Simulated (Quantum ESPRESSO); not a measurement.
Crystal: YSb.

```
Sb Y
1.0
     0.00000    3.09500    3.09500
     3.09500    0.00000    3.09500
     3.09500    3.09500    0.00000
Sb Y
1 1
Direct
  0.00000 0.00000 0.00000
  0.50000 0.50000 0.50000
```

* Program: Quantum ESPRESSO 7.5
* Task: single point
* Functional: PBE
* Potentials or basis: SSSP 1.3 efficiency PBE
* Cutoff: 748 eV
* Density cutoff: 5987 eV
* k mesh: 8 × 8 × 8
* Occupations: fermi-dirac, width 0.05 eV
* Spin: no spin polarisation

On this cell: pressure 0.4 GPa; largest force zero by symmetry; band gap on the k mesh none (metal or under the smearing width).

The same run follows on a disturbed copy (atoms moved at random, drawn with an rms of 0.05 Å):

```
Sb Y
1.0
     0.00000    3.09500    3.09500
     3.09500    0.00000    3.09500
     3.09500    3.09500    0.00000
Sb Y
1 1
Direct
  0.99456 0.00094 0.99519
  0.50423 0.49907 0.50558
```

Task: What changes?

Result: The energy (extrapolated to zero smearing) moves by +6.3 meV/atom; pressure 0.5 GPa; largest force 0.353 eV/Å; band gap on the k mesh none (metal or under the smearing width).

Forces in eV/Å, atoms in the order of the input:
```
Sb   0.129  0.307  0.118
Y   -0.129 -0.307 -0.118
```

Stress tensor (GPa, compression positive):
```
 0.45 -0.05 -0.02
-0.05  0.69 -0.05
-0.02 -0.05  0.44
```

Of two timed runs behind this (PBE single point; inputs of 2 atoms), the shorter took 39 s of wall time and the longer 3.3 min, on one thread of Arm Neoverse V1. Launch command: `OMP_NUM_THREADS=1 pw.x -in pw.in > pw.out`. The hosts were shared with other jobs, which can slow a run.
